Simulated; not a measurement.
Runs of the program on Sr2NiWO6. It takes space group I4/m (No. 87, tetragonal). The conventional cell has a = 5.557 Å, b = 5.557 Å, c = 7.913 Å, α = 90.00°, β = 90.00°, γ = 90.00°. W (site symmetry 4/m) has 6 O at 1.92 to 1.94 Å as nearest neighbours. Sr (site symmetry -4) has 12 O at 2.62 to 2.97 Å as nearest neighbours. Ni (site symmetry 4/m) is surrounded by 6 O at 2.02 to 2.04 Å. Around O (site symmetry 4) lie 1 W at 1.94 Å and 1 Ni at 2.02 Å. O (site symmetry m) is surrounded by 1 W at 1.92 Å and 1 Ni at 2.04 Å.

| level | gap on the mesh (eV) | pressure (GPa) | moment (μB) | relaxed volume (Å³/atom) |
| --- | --- | --- | --- | --- |
| PBEsol+D3(BJ) | 0.80 | 0.0 | 2.00 | 11.74 |
| PBEsol+D3(BJ)-ATM | (a) | 0.0 | 2.00 | 11.78 |
| PBEsol | 0.85 | 0.0 | 2.00 | 11.98 |
| PBEsol+D4 | (b) | 0.0 | 2.00 | (c) |

Alike in all rows: task relaxation of cell and atoms; potentials or basis built-in PAW; spin collinear, ferromagnetic start; cell relaxed; k mesh 7 × 7 × 7; cutoff (eV) 420; smearing fermi-dirac 0.05 eV.

Task: Estimate the missing entries.

Result: (a) 0.81; (b) 0.82; (c) 11.85.

Caveats: odd divisions of the mesh miss points on the zone boundary, where band edges often lie, so the gap on the mesh can be too wide; the plane-wave basis is chosen anew once the cell has moved, so the energies of steps on either side of that aren't comparable; spin-orbit coupling is left out, which moves the levels of the heavy elements; a cell with one magnetic atom can't hold antiferromagnetic order, which such compounds often take; the PAW data sets come from PBE, with cores solved anew for the run's functional, which leaves a small shift of forces and pressure.

A k mesh can miss the band edges, and the runs leave out spin-orbit coupling on Sr, W.

Run times: 4 timed runs behind this (inputs of 10 atoms) took 1.7 to 1.9 min of wall time each, on 4 threads of Arm Neoverse V2. Of these: PBEsol cell relaxation, 1.7 min; PBEsol+D4 cell relaxation, 1.8 min; PBEsol+D3(BJ) cell relaxation, 1.9 min. Launch command: `dft run input.yaml --threads 4 --pin off --max-ram 11264MiB --backend cpu --events-out ev --progress --plain --runs-dir out`. Each time covers all that its run computed. The hosts were shared, so the times are rough. The program was a development build.
